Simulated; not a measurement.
Write the native input for the program that does the following.

```yaml
Task: band structure
Functional: LDA
Potentials_or_basis: all-electron LAPW, scalar-relativistic
Cutoff: 266 eV (chosen from the basis error)
Basis_error_allowed: 0.001 eV/atom
k_mesh: 9 × 9 × 7
Occupations: fermi-dirac, width 0.05 eV
Spin: collinear spin, ferromagnetic start
Starting_moments: "[0.0, 4.0] μB"
```

MnPt:

```
CELL_PARAMETERS angstrom
2.83000 0.00000 0.00000
0.00000 2.83000 0.00000
0.00000 0.00000 3.66000
ATOMIC_POSITIONS crystal
Pt 0.50000 0.50000 0.50000
Mn 0.00000 0.00000 0.00000
```

One way to write it, as run:

input.yaml

```yaml
crystal:
  lattice:
    - [2.83, 0.0, 0.0]
    - [0.0, 2.83, 0.0]
    - [0.0, 0.0, 3.66]
  atoms:
    - { symbol: Pt, position: [0.5, 0.5, 0.5] }
    - { symbol: Mn, position: [0.0, 0.0, 0.0], spin: 4.0 }
kpoints:
  mp_grid: { grid: [9, 9, 7] }
  band_path:
    path:
      - [0.0, 0.0, 0.0]
      - [0.0, 0.5, 0.0]
      - [0.5, 0.5, 0.0]
      - [0.0, 0.0, 0.0]
      - [0.0, 0.0, 0.5]
      - [0.0, 0.5, 0.5]
      - [0.5, 0.5, 0.5]
      - [0.0, 0.0, 0.5]
    npoints: 10
scf:
  occupations: { method: fermi_dirac, width: 0.05 }
hamiltonian:
  xc: lda
  pseudopotentials: { kind: all_electron, lapw: { basis_error: 0.001 } }
magnetization:
  spin_polarized: true
output:
  forces: true
  stress: true
  eigenvalues: true
```

Potentials or basis: all-electron LAPW, scalar-relativistic.

The run is started by

```bash
$ dft run input.yaml --threads 2 --pin off --max-ram 6144MiB --backend cpu --events-out ev --progress --plain --runs-dir out
```

It gave:

- Pressure: -11.4 GPa
- Band gap along the path: none (metal or under the smearing width)
- Net moment: 4.00 μB per cell
- Absolute moment: 4.06 μB per cell
- Site moments: Pt +0.34; Mn +3.62 μB

Caveat: spin-orbit coupling is left out, which moves the levels of the heavy elements.

Run time: 38 s on 2 threads of Arm Neoverse V1, on a shared host, peak memory 0.58 GiB.
